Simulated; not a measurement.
# Calculated with an electronic-structure code: YBi2IO4, settings compared

Input:

```yaml
crystal:
  lattice:
    - [3.917552, 0.0, 0.0]
    - [0.0, 3.917552, 0.0]
    - [0.0, 0.0, 9.600652]
  atoms:
    - { symbol: Bi, position: [0.5, 0.5, 0.7414] }
    - { symbol: Bi, position: [0.5, 0.5, 0.2586] }
    - { symbol: "Y", position: [0.0, 0.0, 0.0] }
    - { symbol: I, position: [0.0, 0.0, 0.5] }
    - { symbol: O, position: [0.5, 0.0, 0.858] }
    - { symbol: O, position: [0.0, 0.5, 0.858] }
    - { symbol: O, position: [0.5, 0.0, 0.142] }
    - { symbol: O, position: [0.0, 0.5, 0.142] }
  symmetry: { tolerance: 0.0003 }
kpoints:
  mp_grid: { grid: [5, 5, 2], shift: [0, 0, 0] }
magnetization:
  spin_polarized: false
scf:
  occupations: { method: fermi_dirac, width: 0.1082 }
hamiltonian:
  pseudopotentials: { kind: paw }
  xc: r2scan
basis:
  ecutwfc: 500
output:
  forces: true
  stress: true
  eigenvalues: true
relax:
  max_steps: 40
  cell: {}
```

Run with:

```bash
dft run input.yaml --threads 1 --pin off --max-ram 2560MiB --backend cpu --events-out ev --progress --plain --runs-dir out
```

Origin of the cell: a database entry, scaled a little.

Output of this run (shortened):

```
SCF iter   1: F=—  HF=-38490.379250 eV  Δρ=7.72e-3  dr2=9.82e-2  dr2_τ=2.50e-1  defer=1
SCF iter   2: F=—  HF=-38490.522563 eV  Δρ=4.26e-3  dr2=1.36e-2  dr2_τ=3.07e-3  defer=15
SCF iter   3: F=—  HF=-38490.522360 eV  Δρ=1.70e-3  dr2=3.27e-3  dr2_τ=2.45e-4  defer=15
SCF iter   4: F=—  HF=-38490.522370 eV  Δρ=3.65e-4  dr2=1.83e-4  dr2_τ=1.46e-5  defer=15
SCF iter   5: F=—  HF=-38490.522388 eV  Δρ=9.04e-5  dr2=1.55e-5  dr2_τ=6.63e-7  defer=15
SCF iter   6: F=—  HF=-38490.522409 eV  Δρ=2.57e-5  dr2=9.71e-7  dr2_τ=4.21e-8  defer=15
SCF iter   7: F=-38490.522410 eV  HF=-38490.522410 eV  Δρ=5.02e-6  dr2=4.14e-8  dr2_τ=2.32e-9
relax step   1: F+E_penalty+E_count = -38490.522410 eV  Δ(F+E_penalty+E_count) = +0.000e0 eV  max|allowed force component| = 6.341e-1 eV/Å  Δτ_max = 0.0000 Å  P = -0.820 GPa  Ω = 147.343 Å³ […]
relax step   2: F+E_penalty+E_count = -38490.522703 eV  Δ(F+E_penalty+E_count) = -2.931e-4 eV  max|allowed force component| = 6.489e-1 eV/Å  Δτ_max = 0.0708 Å  P = +0.671 GPa  Ω = 148.488 Å³ […]
relax step   3: F+E_penalty+E_count = -38490.545040 eV  Δ(F+E_penalty+E_count) = -2.234e-2 eV  max|allowed force component| = 4.799e-2 eV/Å  Δτ_max = 0.0380 Å  P = -0.089 GPa  Ω = 147.953 Å³ […]
relax step   4: F+E_penalty+E_count = -38490.544803 eV  Δ(F+E_penalty+E_count) = +2.370e-4 eV  max|allowed force component| = 7.057e-2 eV/Å  Δτ_max = 0.0110 Å  P = +0.163 GPa  Ω = 147.810 Å³ […]
relax step   5: F+E_penalty+E_count = -38490.545651 eV  Δ(F+E_penalty+E_count) = -6.110e-4 eV  max|allowed force component| = 1.994e-2 eV/Å  Δτ_max = 0.0055 Å  P = +0.000 GPa  Ω = 147.978 Å³ […]
relax step   6: F+E_penalty+E_count = -38490.545675 eV  Δ(F+E_penalty+E_count) = -2.397e-5 eV  max|allowed force component| = 9.585e-4 eV/Å  Δτ_max = 0.0015 Å  P = +0.005 GPa  Ω = 148.022 Å³ […]
relax step   7: F+E_penalty+E_count = -38490.546000 eV  Δ(F+E_penalty+E_count) = -3.245e-4 eV  max|allowed force component| = 9.398e-4 eV/Å  Δτ_max = 0.0000 Å  P = +0.005 GPa  Ω = 148.022 Å³  stress off target by 6.34e-3 GPa […]
SCF 7 converged in 6 iterations: F = -38490.546000 eV  dr2 = 7.75e-12
basis re-selected at this cell: Δ(F+E_penalty+E_count) = -3.245e-4 eV, ΔP = -0.000 GPa vs the last step (what re-selecting the basis moved, of the pressure what is left beyond the Pulay corre […]
SCF converged after 6 iterations
Free energy (F): -38490.546000 eV
Harris-Foulkes:  -38490.546000 eV  (|F-HF|=1.46e-11)
Internal energy: -38490.545937 eV  (E = F + TS)
E sigma→0 (E₀):  -38490.545969 eV
Entropy (-TS):   -0.000062 eV (-0.008 meV/atom)
Fermi energy:    10.116057 eV
--- Per-component energies (eV) ---
  E_band       = -655.860210
  E_kinetic    = 1801.632785
  E_local      = -6790.836093  (includes V_loc(G=0)·N_el)
  E_nonlocal   = 1280.769814
  E_hartree    = 2652.819091
  E_xc         = -868.417829
  E_vxc        = -1101.749312  (∫ρ·V_xc dr)
  E_paw        = -29699.349161  (= ΣΔE_a)
  E_vpaw       = -1219.662987  (= ΣTr[D̂ρ^β])
  E_aug_tail   = 0.003572  (compensation charges beyond the density's cutoff)
  E_vtau       = 68.343860  (kinetic-family band-sum trace: ∫τ·v_τ [+ j·A + Jᵃ·Aᵃ] dr)
  E_ewald      = -6868.710548
  E_core_change = 1.542430  (= ΣΔE_core)
  E_smearing   = -0.000062  (= −TS)
  Σ components = -38490.546000   (vs F -38490.546000, Δ=0.00e0)
--- Forces (eV/Å), atoms counted from 1 ---
  atom   1  Bi     0.000000     0.000000    -0.000940
  atom   2  Bi     0.000000     0.000000     0.000940
  atom   3  Y     -0.000000    -0.000000     0.000000
  atom   4  I     -0.000000    -0.000000     0.000000
  atom   5  O      0.000000     0.000000     0.000684
  atom   6  O      0.000000     0.000000     0.000684
  atom   7  O     -0.000000     0.000000    -0.000684
  atom   8  O      0.000000     0.000000    -0.000684
  max |Σ_I F_I| component: 0.0 eV/Å
--- Stress (GPa, compression-positive) ---
        0.006337       0.000000       0.000000
        0.000000       0.006337       0.000000
        0.000000       0.000000       0.003009
  P = ⅓ Tr σ = 0.0052 GPa (0.052 kbar)
--- Relaxed structure (6 steps of the walk, 5 accepted, 1 SCFs on fresh bases) ---
  F+E_penalty+E_count = -38490.546000 eV   max|allowed force component| = 9.398e-4 eV/Å   (the final SCF, on the basis selected at the relaxed cell)
  cell:  # Å, volume = 148.0224 Å³
    - [3.910750, 0.0, 0.0]
    - [0.0, 3.910750, 0.0]
    - [0.0, 0.0, 9.678482]
  atoms:
    - { symbol: Bi, position: [0.5, 0.5, 0.745446] }
    - { symbol: Bi, position: [0.5, 0.5, 0.254554] }
    - { symbol: Y, position: [0.0, 0.0, 0.0] }
    - { symbol: I, position: [0.0, 0.0, 0.5] }
    - { symbol: O, position: [0.5, 0.0, 0.858155] }
    - { symbol: O, position: [0.0, 0.5, 0.858155] }
    - { symbol: O, position: [0.5, 0.0, 0.141845] }
    - { symbol: O, position: [0.0, 0.5, 0.141845] }
```

The same input was run again with these changes:

1. `scf.n_extra_bands` default → 8
2. `basis.ecutwfc` 500 → "14.7 Ry"; `kpoints.mp_grid.grid` [5, 5, 2] → [6, 6, 2]
3. `magnetization` { spin_polarized: false } → { spin_polarized: true } (starts: small); typed moments: Bi1 0.2, Bi2 0.2, Y3 0.2, I4 0.2, O5 0.2, O6 0.2, O7 0.2, O8 0.2
4. `accuracy` default → "yes please"; `scf.max_iter` default → 60

| run | end | SCF iterations | volume (Å³/atom) | max force component (eV/Å) | moment (μB) | ΔE(σ→0) (meV/atom) |
| --- | --- | --- | --- | --- | --- | --- |
| base | converged | 47 | 18.50 | 0.001 | – | 0 |
| 1 | converged | 47 | 18.50 | 0.001 | – | 0.00 |
| 2 | relaxation steps ran out | 203 | – | – | – | – |
| 3 | converged | 67 | 18.50 | 0.001 | 0.00 | 0.00 |
| 4 | input refused | 0 | – | – | – | – |

Energies are compared only where functional, datasets, charge and starting cell are the same.

Caveats of the base run: no spin-orbit coupling, though heavy elements are present; the relaxation held the start's symmetry, so the end may be a saddle point.

Run 3: a starting moment was lost.

Time of the base run: 160 s of wall time on 1 CPU thread(s) of a shared host, from the program's own first density.
